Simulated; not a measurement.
# SiC: a line through an energy map, part 2 of 2

One line of a two-coordinate grid on SiC (P6_3mc, No. 186; 12 atoms in the cell): equal normal strain along x, y and z is varied, at amplitude of mode 32 (840 cm⁻¹) = −0.072 Å.

DFT LDA, scalar-relativistic, plane waves, PAW. Earlier steps stand in the parts before.

### 7 The run at (−0.072 Å, 0.00 %)

The COD entry's cell or inner coordinates are ideal or old and differ from later refinements, so a difference from it is no clean test against experiment.

Input file input.yaml:

```yaml
crystal:
  lattice:
    - [3.0592447673, 0.0, 0.0]
    - [-1.5296223837, 2.6493836849, 0.0]
    - [0.0, 0.0, 15.0108680938]
  atoms:
    - { symbol: Si, position: [0.0, 0.0, 0.1251003352] }
    - { symbol: Si, position: [0.0, 0.0, 0.6249798408] }
    - { symbol: Si, position: [0.3333333333, 0.6666666667, 0.2918796248] }
    - { symbol: Si, position: [0.6666666667, 0.3333333333, 0.7917563358] }
    - { symbol: Si, position: [0.3333333333, 0.6666666667, 0.9583553021] }
    - { symbol: Si, position: [0.6666666667, 0.3333333333, 0.4582593905] }
    - { symbol: C, position: [0.0, 0.0, 0.9948908682] }
    - { symbol: C, position: [0.0, 0.0, 0.5044839176] }
    - { symbol: C, position: [0.3333333333, 0.6666666667, 0.1712933415] }
    - { symbol: C, position: [0.6666666667, 0.3333333333, 0.6623627861] }
    - { symbol: C, position: [0.3333333333, 0.6666666667, 0.8379312991] }
    - { symbol: C, position: [0.6666666667, 0.3333333333, 0.3287069585] }
basis:
  ecutwfc: 520.0
kpoints:
  mp_grid: { grid: [12, 12, 2] }
hamiltonian:
  xc: lda
  pseudopotentials: { kind: paw, paw: { folder: soft_1 } }
scf:
  occupations: { method: gaussian, width: 0.05 }
output:
  forces: true
  stress: true
  eigenvalues: true
```

On the command line:

```
dft run input.yaml --threads 4 --pin off --max-ram 8192MiB --backend cpu --events-out ev --progress --plain --runs-dir out
```

What it wrote, shortened:

```text
Warning: <dir> the record states the generating functional pbe (its physics header spells it `PBE`), which answers neither for hamiltonian.xc's functional nor for the lda family's — results may be inconsistent (PPs are generated against a specific XC)
[...]
Warning: RAYON_NUM_THREADS=4 ignored (pool sized by the plan → 4); use --threads N
[...]
Pseudopotentials: kind: paw
Pseudopotential: Si, paw, valence charge 4, recommended cutoff 420 eV (normal), <dir>
Pseudopotential: C, paw, valence charge 4, recommended cutoff 420 eV (normal), <dir>
Functional definition: SPW92
[...]
Crystal: 12 atoms, lattice volume = 121.665 Å³
Basis set: ecut = 520 eV, 3319 PW (Γ)
Bands: 36, of which v1, the nominal top of the filled ones, is band 24 counted from 1 (23 counted from 0)
Symmetry: 6 space group operations
Space group: P3m1 (ITA 156), of the structure as read, at distance tolerance 5.0e-5 Å
k-points: 38 of 288 (time reversal used)
[...]
SCF iter   1: F=—  HF=-5122.500447 eV  |F-HF|=—  |Δ(HF+E_count)|=         —  Δρ=1.42e-1  dr2=3.00e1  ethr=3.10e-3  ⟨swp⟩=7.3  Hψ=7505  notcnv=0  defer=10
[...]
SCF iter   9: F=-5112.808375 eV  HF=-5112.808375 eV  |F-HF|=2.36e-9  |Δ(HF+E_count)|=   3.85e-8  Δρ=1.44e-6  dr2=3.30e-9  ethr=2.08e-10  ⟨swp⟩=5.0  Hψ=4376  notcnv=0
[...]
SCF converged after 9 iterations
Free energy (F): -5112.808375 eV
[...]
E sigma→0 (E₀):  -5112.808375 eV
Fermi energy:    10.541108 eV
[...]
--- Forces (eV/Å), atoms counted from 1 ---
  atom   1  Si     0.00000000    -0.00000000     0.11855070
  atom   2  Si    -0.00000000     0.00000000     0.30092278
  atom   3  Si     0.00000000    -0.00000000     0.13207299
  atom   4  Si    -0.00000000     0.00000000     0.22428892
  atom   5  Si     0.00000000     0.00000000     0.16279279
  atom   6  Si    -0.00000000    -0.00000000     0.22026392
  atom   7  C      0.00000000    -0.00000000     2.04034841
  atom   8  C     -0.00000000     0.00000000    -2.47094221
[...]
--- Stress (GPa, compression-positive) ---
        0.480929       0.000000      -0.000000
       -0.000000       0.480929       0.000000
       -0.000000       0.000000       1.971382
  P = ⅓ Tr σ = 0.9777 GPa (9.777 kbar)
--- Band table (eV; the first three rows and the last of 38) ---
[...]
```

Wall time 5.9 s (4 threads of Arm Neoverse V1, shared host); peak memory 0.48 GiB.

On the map this point reads 0.45 eV.

### 8 The run at (−0.072 Å, 0.83 %)

Changes to input.yaml since step 7:

```diff
@@ -2,5 +2,5 @@
   lattice:
-    - [3.0592447673, 0.0, 0.0]
-    - [-1.5296223837, 2.6493836849, 0.0]
-    - [0.0, 0.0, 15.0108680938]
+    - [3.0846364989, 0.0, 0.0]
+    - [-1.5423182495, 2.6713735695, 0.0]
+    - [0.0, 0.0, 15.135458299]
   atoms:
```

On the command line:

```
dft run input.yaml --threads 4 --pin off --max-ram 8192MiB --backend cpu --events-out ev --progress --plain --runs-dir out
```

What it wrote, shortened:

```text
[...]
SCF converged after 9 iterations
Free energy (F): -5112.773581 eV
[...]
E sigma→0 (E₀):  -5112.773581 eV
Fermi energy:    10.229105 eV
[...]
--- Forces (eV/Å), atoms counted from 1 ---
  atom   1  Si    -0.00000000    -0.00000000     0.17246271
  atom   2  Si     0.00000000     0.00000000     0.23932443
  atom   3  Si    -0.00000000    -0.00000000     0.06989383
  atom   4  Si     0.00000000     0.00000000     0.26544569
  atom   5  Si     0.00000000     0.00000000     0.09655294
  atom   6  Si    -0.00000000    -0.00000000     0.26174714
  atom   7  C      0.00000000     0.00000000     1.93952178
  atom   8  C     -0.00000000    -0.00000000    -2.35517935
[...]
--- Stress (GPa, compression-positive) ---
       -4.996772       0.000000      -0.000000
        0.000000      -4.996772      -0.000000
       -0.000000      -0.000000      -3.552945
  P = ⅓ Tr σ = -4.5155 GPa (-45.155 kbar)
--- Band table (eV; the first three rows and the last of 38) ---
[...]
```

Wall time 5.9 s (4 threads of Arm Neoverse V1, shared host); peak memory 0.49 GiB.

On the map this point reads 0.49 eV.

### 9 Point (−0.072 Å, 1.67 %)

Changes to input.yaml since step 8:

```diff
@@ -2,5 +2,5 @@
   lattice:
-    - [3.0846364989, 0.0, 0.0]
-    - [-1.5423182495, 2.6713735695, 0.0]
-    - [0.0, 0.0, 15.135458299]
+    - [3.1103341549, 0.0, 0.0]
+    - [-1.5551670775, 2.6936283924, 0.0]
+    - [0.0, 0.0, 15.261549591]
   atoms:
```

On the command line:

```
dft run input.yaml --threads 4 --pin off --max-ram 8192MiB --backend cpu --events-out ev --progress --plain --runs-dir out
```

What it wrote, shortened:

```text
[...]
SCF converged after 9 iterations
Free energy (F): -5112.634989 eV
[...]
E sigma→0 (E₀):  -5112.634989 eV
Fermi energy:    9.921157 eV
[...]
--- Forces (eV/Å), atoms counted from 1 ---
  atom   1  Si     0.00000000     0.00000000     0.22325773
  atom   2  Si    -0.00000000     0.00000000     0.18054018
  atom   3  Si     0.00000000     0.00000000     0.01087232
  atom   4  Si    -0.00000000    -0.00000000     0.30422995
  atom   5  Si    -0.00000000    -0.00000000     0.03386191
  atom   6  Si     0.00000000     0.00000000     0.30113693
  atom   7  C      0.00000000     0.00000000     1.84182189
  atom   8  C     -0.00000000    -0.00000000    -2.24311442
[...]
--- Stress (GPa, compression-positive) ---
       -9.973962      -0.000000       0.000000
       -0.000000      -9.973962       0.000000
        0.000000       0.000000      -8.578605
  P = ⅓ Tr σ = -9.5088 GPa (-95.088 kbar)
--- Band table (eV; the first three rows and the last of 38) ---
[...]
```

It took 6.4 s on 4 threads of Arm Neoverse V1, shared host; peak memory 0.49 GiB.

Energy on the map's scale: 0.63 eV.

### 10 Grid point (−0.072 Å, 2.50 %)

Changes to input.yaml since step 9:

```diff
@@ -2,5 +2,5 @@
   lattice:
-    - [3.1103341549, 0.0, 0.0]
-    - [-1.5551670775, 2.6936283924, 0.0]
-    - [0.0, 0.0, 15.261549591]
+    - [3.1357258865, 0.0, 0.0]
+    - [-1.5678629433, 2.715618277, 0.0]
+    - [0.0, 0.0, 15.3861397961]
   atoms:
@@ -31 +31,5 @@
   eigenvalues: true
+  write_density: true
+  write_potential: true
+  elf: true
+  volumetric_format: npy
```

On the command line:

```
dft run input.yaml --threads 4 --pin off --max-ram 8192MiB --backend cpu --events-out ev --progress --plain --runs-dir out
```

What it wrote:

```text
[... 36 lines left out ...]
SCF 1 converged in 9 iterations: F = -5112.403150 eV  dr2 = 5.54e-9
SCF converged after 9 iterations
Free energy (F): -5112.403150 eV
Harris-Foulkes:  -5112.403150 eV  (|F-HF|=4.26e-9)
Internal energy: -5112.403150 eV  (E = F + TS)
E sigma→0 (E₀):  -5112.403150 eV
Fermi energy:    9.624330 eV
--- Per-component energies (eV) ---
  E_band       = 136.977177
  E_kinetic    = 782.773517
  E_local      = -609.583836  (includes V_loc(G=0)·N_el)
  E_nonlocal   = 280.346344
  E_hartree    = 195.349512
  E_xc         = -623.329653
  E_vxc        = -644.676252  (∫ρ·V_xc dr)
  E_paw        = -3463.835745  (= ΣΔE_a)
  E_vpaw       = -62.581120  (= ΣTr[D̂ρ^β])
  E_aug_tail   = 0.000064  (compensation charges beyond the density's cutoff)
  E_ewald      = -1675.006334
  E_core_change = 0.882980  (= ΣΔE_core)
  E_smearing   = -0.000000  (= −TS)
  E_closure    = -0.000000  (closes the sum)
  Σ components = -5112.403150   (vs F -5112.403150, Δ=0.00e0)
--- Forces (eV/Å), atoms counted from 1 ---
  atom   1  Si    -0.00000000     0.00000000     0.26993031
  atom   2  Si     0.00000000     0.00000000     0.12582115
  atom   3  Si     0.00000000     0.00000000    -0.04377789
  atom   4  Si     0.00000000    -0.00000000     0.33986017
  atom   5  Si     0.00000000     0.00000000    -0.02402822
  atom   6  Si    -0.00000000    -0.00000000     0.33758926
  atom   7  C      0.00000000    -0.00000000     1.74944105
  atom   8  C     -0.00000000     0.00000000    -2.13721061
  atom   9  C     -0.00000000     0.00000000    -1.95054540
  atom  10  C      0.00000000    -0.00000000     1.66032287
  atom  11  C     -0.00000000     0.00000000    -2.03079613
  atom  12  C      0.00000000    -0.00000000     1.70336391
  max |Σ_I F_I| component: 2.95e-5 eV/Å
--- Stress (GPa, compression-positive) ---
      -14.376710      -0.000000      -0.000000
       -0.000000     -14.376710      -0.000000
       -0.000000      -0.000000     -13.030318
  P = ⅓ Tr σ = -13.9279 GPa (-139.279 kbar)
--- Band table (eV; the first three rows and the last of 38) ---
  k-point 0: bands = ["-6.3457", "-5.8556", "-5.8229", "-4.3352", "-4.3062", "-2.8918", "0.2976", "2.5516", "2.5850", "6.2523", "6.2748", "7.4500", "7.4500", "7.6157", "7.6157", "7.6906", "7.6906", "8.3280", "8.3280", "8.3882", "8.3882", "8.5787", "8.6662", "8.6662", "13.3122", "13.4587", "13.8251", "14.2022", "14.3852", "14.7536", "15.1303", "15.1303", "15.3853", "15.3853", "15.4106", "15.6852"]
  k-point 1: bands = ["-6.2274", "-6.2064", "-5.3748", "-4.9905", "-3.4248", "-3.3967", "1.0164", "1.0432", "4.2226", "4.5669", "7.4904", "7.4904", "7.5178", "7.5178", "7.7741", "7.7741", "7.8411", "7.8837", "8.2070", "8.2070", "8.5530", "8.5530", "8.5962", "8.5962", "13.3410", "13.3836", "13.9843", "14.1766", "14.6032", "14.6588", "15.1810", "15.1810", "15.2427", "15.3004", "15.3004", "15.4253"]
  k-point 2: bands = ["-6.2298", "-5.7414", "-5.7084", "-4.2263", "-4.1972", "-2.7933", "0.4014", "2.6244", "2.6579", "6.1897", "6.2208", "6.7881", "7.0519", "7.1321", "7.2285", "7.4424", "7.5014", "7.8686", "7.9349", "8.2125", "8.2254", "8.2779", "8.5180", "8.6116", "13.6376", "13.8108", "14.0548", "14.4060", "14.5539", "14.7479", "14.9456", "15.0645", "15.3122", "15.3633", "15.5235", "15.5511"]
  k-point 37: bands = ["-1.9750", "-1.9730", "-1.8761", "-1.8317", "-1.8178", "-1.8000", "1.2841", "1.3634", "1.4667", "1.5208", "1.8330", "1.9245", "2.8919", "3.1446", "3.4540", "3.6663", "3.9185", "4.0559", "5.6065", "5.7561", "5.9328", "6.2226", "6.2958", "6.5665", "12.0535", "12.2133", "12.5854", "12.9134", "13.5120", "13.9697", "15.4807", "15.6368", "16.3345", "16.8999", "17.0234", "17.2835"]
```

Run time: 9 s. Hardware: 4 threads of Arm Neoverse V1, shared host; peak memory 0.53 GiB.

Density in a lattice plane of the grid's cell (edges 3.14 and 15.39 Å, at 0.000 of the third edge), which holds Si and C.

Values in e/Å³, 12 rows by 6 columns:
```
0.17 0.17 0.19 0.21 0.19 0.17
0.07 0.15 0.45 0.77 0.45 0.15
0.06 0.09 0.17 0.24 0.17 0.09
0.24 0.38 0.45 0.46 0.44 0.38
0.60 0.42 0.19 0.11 0.19 0.42
1.53 1.35 0.46 0.25 0.46 1.35
0.12 0.13 0.17 0.20 0.17 0.13
0.07 0.15 0.45 0.76 0.45 0.15
0.06 0.09 0.19 0.26 0.19 0.09
0.26 0.39 0.45 0.46 0.45 0.39
0.49 0.37 0.18 0.11 0.18 0.37
1.48 1.36 0.46 0.24 0.46 1.36
```
Columns run along the first of these edges and rows up along the second, over one cell in 6 and 12 even steps from the bottom left corner. Atoms in the plane (fractional): Si at (0.00, 0.13), Si at (0.00, 0.62), C at (0.00, 0.99), C at (0.00, 0.50).

ELF in the same plane.

Ten even steps from '0' (0.00) to '9' (0.92):
```
787378
002420
016861
028982
012421
234543
268786
434343
983038
077377
676367
002420
016861
028982
002320
235553
268786
434343
983038
077377
```
Columns run along the first of these edges and rows up along the second, over one cell in 6 and 20 even steps from the bottom left corner. Atoms in the plane (fractional): Si at (0.00, 0.13), Si at (0.00, 0.62), C at (0.00, 0.99), C at (0.00, 0.50).

Both are smooth fields of the valence electrons: close to the nuclei they are not physical.

Maxima of ELF outside the ion cores: 0.93 on the C–Si line, 0.9 Å from C.

On the map this point reads 0.86 eV.

### 11 What came out

What follows sums up all 2 parts.

| equal normal strain along x, y and z (%) | step | energy (eV) | slope (eV per %) | pressure (GPa) | band gap on the k-mesh (eV) | largest force on an atom (eV/Å) |
| --- | --- | --- | --- | --- | --- | --- |
| −2.50 | 3 | 1.04 | −0.46 | 21.4 | 1.890 | 2.85 |
| −1.67 | 5 | 0.72 | −0.31 | 13.9 | 1.897 | 2.72 |
| −0.83 | 6 | 0.53 | −0.16 | 7.1 | 1.902 | 2.59 |
| 0.00 | 7 | 0.45 | −0.02 | 1.0 | 1.907 | 2.47 |
| 0.83 | 8 | 0.49 | 0.10 | −4.5 | 1.911 | 2.35 |
| 1.67 | 9 | 0.63 | 0.22 | −9.5 | 1.915 | 2.24 |
| 2.50 | 10 | 0.86 | 0.33 | −13.9 | 1.917 | 2.14 |

Energies count from the relaxed high-symmetry cell. Slopes come from the forces (and the stress, where the cell changes), not from differences of energies.

| run | outcome |
| --- | --- |
| step 4, run with mp_grid.shift [0.5, 0.5, 0.5], occupations.method tetrahedron, width left out (against step 3) | 0.0 meV/atom; the gap on the mesh goes from 1.89 to 1.98 eV |

Along the line the energy is lowest at 0.00 %, 0.45 eV from the zero. A fit to energies and slopes at the lowest point and its two neighbours puts the minimum at 0.141 %, with a curvature of about 0.16 eV per %². The well is lopsided: two grid steps out, the energy rises by 0.27 eV towards smaller values and 0.17 eV towards larger ones. The highest point computed, at −2.50 %, lies 0.59 eV above the lowest. This is one cut through a surface in two coordinates; the map's lowest point lies off it.

These are semilocal Kohn-Sham gaps, which aren't the measured quantity. Such gaps usually fall short of the measured ones.
